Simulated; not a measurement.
# CaF₂: tetragonal deformation path

Theory: DFT PBE, scalar-relativistic, plane waves, PAW. Settings: plane waves to 350 eV, k-mesh 4×4×4 (Γ-centred), Gaussian smearing 0.05 eV. The mesh is coarse. The cutoff lies under the one recommended for these potentials. No spin polarisation. Energies are free energies at this smearing, counted from the undisturbed cell; pressure is positive in compression.

Reference structure (as given, not relaxed at this level; it stands at 2.1 GPa):

```
Ca F
1.0
     0.00000    2.73125    2.73125
     2.73125    0.00000    2.73125
     2.73125    2.73125    0.00000
Ca F
1 2
Direct
  0.00000 0.00000 0.00000
  0.25000 0.25000 0.25000
  0.75000 0.75000 0.75000
```

At fixed volume and fractional coordinates, lengths along (0.000, 0.000, 1.000) are scaled against those across it; ρ is that ratio over its starting value.

```
    ρ  ΔE (meV/atom) pressure (GPa) gap on the mesh (eV)
0.650          771.8             8.9                  2.22
0.707              ?             5.3                     ?
0.780              ?             3.1                     ?
0.850           90.1             2.3                  6.12
0.920              ?               ?                  6.82
0.960            5.1             2.1                  7.09
1.000            0.0             2.1                  7.29
1.050            7.3               ?                     ?
1.100           33.5             2.1                  6.85
1.200          115.3             1.9                  6.05
1.300          251.1             1.8                  5.07
1.414          462.6             2.0                  3.85
1.500          659.6             2.3                  2.89
```

Give the withheld values.

ΔE (meV/atom) at ρ = 0.707: 457.8; gap on the mesh (eV) at ρ = 0.707: 3.69; ΔE (meV/atom) at ρ = 0.780: 219.6; gap on the mesh (eV) at ρ = 0.780: 5.11; ΔE (meV/atom) at ρ = 0.920: 22.2; pressure (GPa) at ρ = 0.920: 2.1; pressure (GPa) at ρ = 1.050: 2.1; gap on the mesh (eV) at ρ = 1.050: 7.14.

Cost: 13 runs of about 0.12 core-minutes in all, on Arm Neoverse V2 (shared hosts).